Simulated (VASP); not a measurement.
## TlBr in VASP 6.6.1, single-point calculation

INCAR

```
SIGMA = 0.02
EDIFF = 1E-7
LREAL = .FALSE.
ENCUT = 520
LASPH = .TRUE.
LCHARG = .FALSE.
PREC = Accurate
LWAVE = .FALSE.
ISMEAR = -1
IBRION = -1
GGA = RE
ISIF = 2
NELM = 120
NSW = 0
NBANDS = 17
MAGMOM = 1 -1
ISPIN = 2
```

KPOINTS

```
KPOINTS created by Atomic Simulation Environment
0
Gamma
6 6 6
0 0 0
```

POSCAR

```
Tl Br
 1.0000000000000000
     0.0000000000000000    3.3654126389000001    3.3016900214999998
     3.3654126389000001    0.0000000000000000    3.3016900214999998
     3.3654126389000001    3.3654126389000001    0.0000000000000000
 Tl  Br
   1   1
Cartesian
  0.0000000000000000  0.0000000000000000  0.0000000000000000
  3.3654126388999996  3.3654126388999996  3.3016900214999994
```

The recommended PBE PAW datasets give the neutral cell 20 valence electrons.

Command

```
mpirun -np 1 vasp_std
```

Q: Predict the outcome of this run.

A: It converged. Results: pressure 1.9 GPa; magnetic moment of the cell 0.00 μB.

OSZICAR

```
N       E                     dE             d eps       ncg     rms          rms(c)
DAV:   1     0.983666736026E+02    0.98367E+02   -0.95440E+03  2072   0.100E+03
DAV:   2    -0.950604390112E+00   -0.99317E+02   -0.96495E+02  2480   0.216E+02
DAV:   3    -0.507072447790E+01   -0.41201E+01   -0.41098E+01  2414   0.383E+01
DAV:   4    -0.509885394283E+01   -0.28129E-01   -0.28125E-01  2668   0.374E+00
DAV:   5    -0.509913903386E+01   -0.28509E-03   -0.28509E-03  2599   0.366E-01    0.559E+00
DAV:   6    -0.514107869744E+01   -0.41940E-01   -0.55698E-01  2237   0.353E+00    0.218E+00
DAV:   7    -0.514542164102E+01   -0.43429E-02   -0.17074E-01  2154   0.215E+00    0.139E+00
DAV:   8    -0.515373059553E+01   -0.83090E-02   -0.21782E-02  2280   0.765E-01    0.725E-01
DAV:   9    -0.515774910141E+01   -0.40185E-02   -0.41265E-03  2246   0.409E-01    0.276E-01
DAV:  10    -0.516046959326E+01   -0.27205E-02   -0.24281E-03  2258   0.312E-01    0.826E-02
DAV:  11    -0.516092851775E+01   -0.45892E-03   -0.26345E-04  2415   0.996E-02    0.594E-02
DAV:  12    -0.516117395862E+01   -0.24544E-03   -0.17260E-04  2149   0.684E-02    0.322E-02
DAV:  13    -0.516124951141E+01   -0.75553E-04   -0.81637E-05  2293   0.475E-02    0.421E-03
DAV:  14    -0.516125836253E+01   -0.88511E-05   -0.11317E-05  2359   0.203E-02    0.245E-03
DAV:  15    -0.516126076642E+01   -0.24039E-05   -0.30252E-06  2289   0.996E-03    0.128E-03
DAV:  16    -0.516126144817E+01   -0.68175E-06   -0.94935E-07  2260   0.555E-03    0.974E-04
DAV:  17    -0.516126150213E+01   -0.53964E-07   -0.78446E-08  2370   0.173E-03
   1 F= -.51612615E+01 E0= -.51612615E+01  d E =-.271487E-11  mag=    -0.0000
```

Standard output (part)

```
POSCAR found type information on POSCAR TlBr
 POSCAR found :  2 types and       2 ions
 LDA part: xc-table for (Slater+PW92), standard interpolation
 POSCAR, INCAR and KPOINTS ok, starting setup
 WAVECAR not read
 entering main loop
```

On sound settings PBE gives a gap of 2.18 eV on its mesh and a pressure of 0.7 GPa for the intended cell.

Cost: the VASP run behind this (2 atoms in its input) took 73 s of wall time on one MPI rank of Intel Xeon Platinum 8488C. The host was shared with other jobs, which can slow a run.
